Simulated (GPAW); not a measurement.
Crystal: Ti.

```xyz
1
Lattice="-1.6410 1.6410 1.6410 1.6410 -1.6410 1.6410 1.6410 1.6410 -1.6410" Properties=species:S:1:pos:R:3 pbc="T T T"
Ti    0.0000    0.0000    0.0000
```

This isn't the form of Ti at room conditions, which is hcp.

- Program: GPAW 26.7.0
- Task: relaxation of cell and atoms
- Functional: PBEsol
- Dispersion: D3(BJ)+ATM
- Potentials or basis: PAW data sets generated in the run's folder for this functional
- Cutoff: 600 eV
- Basis: pw
- k mesh: 11 × 11 × 11
- Occupations: fermi-dirac, width 0.05 eV
- Spin: no spin polarisation

At the start: pressure -11.7 GPa; volume 17.68 Å³/atom.

Task: Where does the relaxation end?

Result: Over 4 steps the energy falls by 67.7 meV/atom and the volume is 15.76 Å³/atom (-10.8 %); space group Im-3m (No. 229, to 0.05 Å).

Step by step:
| step | energy change (eV) | largest force (eV/Å) | pressure (GPa) | volume (Å³) |
| --- | --- | --- | --- | --- |
| 1 | 0.0000 | 0.0000 | -11.69 | 17.68 |
| 2 | -0.0510 | 0.0000 | -6.68 | 16.73 |
| 3 | -0.0670 | 0.0000 | 0.71 | 15.67 |
| 4 | -0.0677 | 0.0000 | -0.03 | 15.76 |

Final structure:
```
Ti
1.0
    -1.57957    1.57957    1.57957
     1.57957   -1.57957    1.57957
     1.57957    1.57957   -1.57957
Ti
1
Direct
  0.00000 0.00000 0.00000
```

Caveat: the real-space grid changes only in steps as the cell moves; pairwise dispersion overbinds metals, which lowers pressure and volume.

Time and hardware: the GPAW run behind this needed 28 s (wall time) on one thread of Intel Xeon Platinum 8375C (Ice Lake). The host was shared with other jobs.
